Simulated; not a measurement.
The following input was run with an electronic-structure code.

```yaml
crystal:
  lattice:
    - [4.7284478106, 0.0, 0.0]
    - [0.0, 4.7284478106, 0.0]
    - [0.0, 0.0, 6.4293591102]
  atoms:
    - { symbol: Ag, position: [0.0, 0.0, 0.0] }
    - { symbol: Ag, position: [0.5, 0.5, 0.0] }
    - { symbol: I, position: [0.0, 0.5, 0.6888951301] }
    - { symbol: I, position: [0.5, 0.0, 0.3111048699] }
basis:
  ecutwfc: 420
kpoints:
  mp_grid: { grid: [6, 6, 4] }
hamiltonian:
  xc: pbe
scf:
  occupations: { method: gaussian, width: 0.02 }
output:
  forces: true
  stress: true
  eigenvalues: true
```

It can be run as
```bash
dft run input.yaml --threads 1 --pin off --backend cpu --events-out ev --progress --plain --runs-dir out  # memory cap (--max-ram) not shown
```

Method: DFT PBE, scalar-relativistic, plane waves, PAW.

Part of what the program printed, abridged (iterations and final results):

```
SCF iter   1: F=—  HF=-30207.557965 eV  |F-HF|=—  |Δ(HF+E_count)|=         —  Δρ=6.60e-4  dr2=1.60e-3  ethr=1.77e-3  ⟨swp⟩=8.2  Hψ=5584  notcnv=0
SCF iter   2: F=—  HF=-30207.559193 eV  |F-HF|=—  |Δ(HF+E_count)|=   1.23e-3  Δρ=5.08e-4  dr2=9.39e-4  ethr=2.23e-6  ⟨swp⟩=3.1  Hψ=2632  notcnv=0  defer=82
SCF iter   3: F=—  HF=-30207.559405 eV  |F-HF|=—  |Δ(HF+E_count)|=   2.12e-4  Δρ=4.13e-4  dr2=2.10e-4  ethr=1.30e-6  ⟨swp⟩=3.0  Hψ=2936  notcnv=0  defer=52
automatic band count: iteration 3 solves 43 bands in place of 44: the levels show a gap, and the empty bands left out lie too high to hold charge; the band table lists the bands solved (type scf.n_extra_bands for more)
SCF iter   4: F=—  HF=-30207.559375 eV  |F-HF|=—  |Δ(HF+E_count)|=   3.03e-5  Δρ=1.48e-4  dr2=4.86e-5  ethr=2.91e-7  ⟨swp⟩=2.0  Hψ=1663  notcnv=0  defer=52
SCF iter   5: F=—  HF=-30207.559329 eV  |F-HF|=—  |Δ(HF+E_count)|=   4.67e-5  Δρ=3.56e-5  dr2=4.53e-6  ethr=6.75e-8  ⟨swp⟩=2.0  Hψ=2077  notcnv=0  defer=52
SCF iter   6: F=—  HF=-30207.559331 eV  |F-HF|=—  |Δ(HF+E_count)|=   2.65e-6  Δρ=1.31e-5  dr2=3.15e-7  ethr=6.29e-9  ⟨swp⟩=2.0  Hψ=1777  notcnv=0  defer=52
SCF iter   7: F=-30207.559331 eV  HF=-30207.559331 eV  |F-HF|=2.93e-8  |Δ(HF+E_count)|=   1.70e-7  Δρ=2.24e-6  dr2=1.16e-8  ethr=1.39e-10  ⟨swp⟩=10.4  Hψ=5637  notcnv=0
SCF 1 converged in 7 iterations: F = -30207.559331 eV  dr2 = 1.16e-8
SCF converged after 7 iterations
Free energy (F): -30207.559331 eV
Harris-Foulkes:  -30207.559331 eV  (|F-HF|=2.93e-8)
Internal energy: -30207.559331 eV  (E = F + TS)
E sigma→0 (E₀):  -30207.559331 eV
Fermi energy:    6.442069 eV
--- Per-component energies (eV) ---
  E_band       = -1592.135959
  E_kinetic    = 1428.479114
  E_local      = -11337.119066  (includes V_loc(G=0)·N_el)
  E_nonlocal   = -16.495794
  E_hartree    = 5357.418879
  E_xc         = -620.157821
  E_vxc        = -719.027597  (∫ρ·V_xc dr)
  E_paw        = -17440.964253  (= ΣΔE_a)
  E_vpaw       = -1662.811366  (= ΣTr[D̂ρ^β])
  E_aug_tail   = 0.000613  (compensation charges beyond the density's cutoff)
  E_ewald      = -7578.721003
  E_smearing   =  0.000000  (= −TS)
--- Forces (eV/Å), atoms counted from 1 ---
  atom   1  Ag     0.00000000     0.00000000     0.00000000
  atom   2  Ag     0.00000000     0.00000000     0.00000000
  atom   3  I      0.00000000     0.00000000     1.10505256
  atom   4  I      0.00000000     0.00000000    -1.10505256
--- Stress (GPa, compression-positive) ---
       -2.993945       0.000000       0.000000
        0.000000      -2.993945       0.000000
        0.000000       0.000000      -3.852645
  P = ⅓ Tr σ = -3.2802 GPa (-32.802 kbar)
--- Band table (eV; the first three rows and the last of 30) ---
  k-point 0: bands = ["-84.3751", "-84.3740", "-47.9049", "-47.9049", "-47.8923", "-47.8923", "-47.8735", "-47.8714", "-38.4280", "-38.4278", "-38.4131", "-38.4131", "-38.4126", "-38.4126", "-38.3685", "-38.3683", "-38.3683", "-38.3679", "-6.1595", "-5.6918", "1.9748", "2.3560", "2.5077", "2.5077", "2.5285", "3.0691", "3.0691", "3.3766", "3.4707", "3.5466", "3.8654", "4.3904", "4.3904", "5.1409", "5.8455", "5.8455", "7.0384", "9.5369", "10.3591", "11.1319", "11.1319", "12.3306", "14.3809"]
  k-point 1: bands = ["-84.3751", "-84.3740", "-47.9049", "-47.9049", "-47.8923", "-47.8923", "-47.8735", "-47.8714", "-38.4280", "-38.4278", "-38.4131", "-38.4131", "-38.4126", "-38.4126", "-38.3685", "-38.3683", "-38.3683", "-38.3679", "-6.1154", "-5.7406", "2.0100", "2.2972", "2.4486", "2.4486", "2.5287", "3.1105", "3.1105", "3.3823", "3.4811", "3.5466", "3.8654", "4.5806", "4.5806", "4.9082", "5.6118", "5.6118", "7.7093", "9.6708", "10.3432", "11.3174", "11.3174", "11.5955", "13.2273"]
  k-point 2: bands = ["-84.3751", "-84.3740", "-47.9049", "-47.9049", "-47.8923", "-47.8923", "-47.8735", "-47.8714", "-38.4280", "-38.4278", "-38.4131", "-38.4131", "-38.4126", "-38.4126", "-38.3685", "-38.3683", "-38.3683", "-38.3679", "-6.0552", "-5.8056", "2.0885", "2.1954", "2.3989", "2.3989", "2.5289", "3.1414", "3.1414", "3.3881", "3.4821", "3.5465", "3.8654", "4.7565", "4.9734", "4.9734", "5.1791", "5.1791", "8.5844", "9.8774", "9.9886", "11.0143", "11.5308", "11.5308", "12.5743"]
  k-point 29: bands = ["-84.3745", "-84.3745", "-47.9060", "-47.9060", "-47.8913", "-47.8913", "-47.8725", "-47.8725", "-38.4279", "-38.4279", "-38.4131", "-38.4131", "-38.4126", "-38.4126", "-38.3683", "-38.3683", "-38.3681", "-38.3681", "-5.7858", "-5.7858", "2.4190", "2.4190", "2.7203", "2.7203", "2.8540", "2.8540", "2.9965", "2.9965", "3.4071", "3.4071", "3.7341", "3.7341", "4.1736", "4.1736", "4.5524", "4.5524", "9.7388", "9.7388", "10.5688", "10.5688", "13.0197", "13.0197", "13.2522"]
```

The run converged.

 The cell holds layers, and where no dispersion correction was added their binding is poorly described.

Run time: the PBE single point behind this (4 atoms in its input) took 8.8 s of wall time on one thread (processor not recorded). The program was a development build.
